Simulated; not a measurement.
## La on a Zr site in ZrO2, calculated

Level of theory: PBEsol, collinear spin where a state has unpaired electrons to hold, scalar-relativistic; plane waves to 420 eV (PAW set soft_2), k-mesh 2×2×2 shifted by half a step.

The relaxed host crystal (Kohn–Sham gap 3.59 eV over the whole zone):

```
Zr O
1.0
     5.12821    0.00000   -0.00738
     0.00000    5.21126    0.00000
    -0.87702    0.00000    5.22234
Zr O
4 8
Cartesian
  3.0133 4.9859 4.1235
  3.4519 2.8310 1.5123
  0.7993 2.3803 3.7026
  1.2378 0.2254 1.0914
  -0.3787 0.8517 4.3928
  0.0598 1.7539 1.7816
  2.8098 1.3431 0.1022
  1.8799 3.9487 2.5016
  2.3713 1.2625 2.7133
  1.4414 3.8682 5.1128
  4.1914 3.4573 3.4333
  4.6299 4.3596 0.8222
```

Supercell of 24 atoms, rows of the matrix [[1,0,1],[-1,1,0],[-1,-1,0]] times the cell vectors; La on a Zr site at (0.723, 0.957, 0.791) in fractions of the cell above. Atoms are relaxed at the host's cell; charged cells sit in a uniform background. The cell loses 1 of its 8 Zr, so this is a heavily doped crystal.

Distances from the La atom (Å), by shell of the perfect crystal:

| shell | perfect crystal | charge 0 | charge -1 |
| --- | --- | --- | --- |
| 2 O | 2.05 | 2.25 (2.23 to 2.28) | 2.25 (2.23 to 2.27) |
| 3 O | 2.16 (2.15 to 2.17) | 2.36 (2.30 to 2.43) | 2.36 (2.29 to 2.42) |
| 2 O | 2.24 (2.23 to 2.25) | 2.39 (2.37 to 2.41) | 2.39 (2.37 to 2.40) |

```
charge  moment of the cell (μB)  moment on La (μB)  4f electrons on La  gap of the cell on the mesh (eV)                                carriers
     0                     1.00               0.02                 0.4                              0.06  in a band of the host or near its edge
    -1                     0.00               0.00                   –                              4.00                       none in the bands
```

On this mesh the host's own supercell has a gap of 3.87 eV.

At charge 0 a carrier lies in a band of the host or at its edge (levels aligned by the semicore states), so it isn't shown to be bound to the defect (semilocal functionals spread carriers too far and can miss a bound one), and no level is taken from that state. At charge 0 one O atom holds 0.20 μB, more than any other, so the carrier is partly trapped there.

No formation energy is given, since the neutral cell holds a carrier in a band.

Caveats: semilocal functionals make gaps too small, which shifts levels too; small supercell, so energies and levels can be off by tenths of an eV; only one start was made, so other minima are possible.

Run times: 6 of the runs behind this took 1.2 to 87 s of wall time each (median 16 s), on 8 threads of Arm Neoverse V2. For example: PBEsol single point (24 atoms), 1.2 s; PBEsol cell relaxation (12 atoms), 18 s; PBEsol relaxation (2 runs, 24 atoms), 13 to 65 s each; PBEsol phonon run, 87 s. Launch command: `dft run input.yaml --threads 8 --pin off --max-ram 16384MiB --backend cpu --events-out ev --progress --plain --runs-dir out`. The times give a sense of scale, and aren't a controlled comparison. The machines were shared, so the times are rough. The program was a development build.
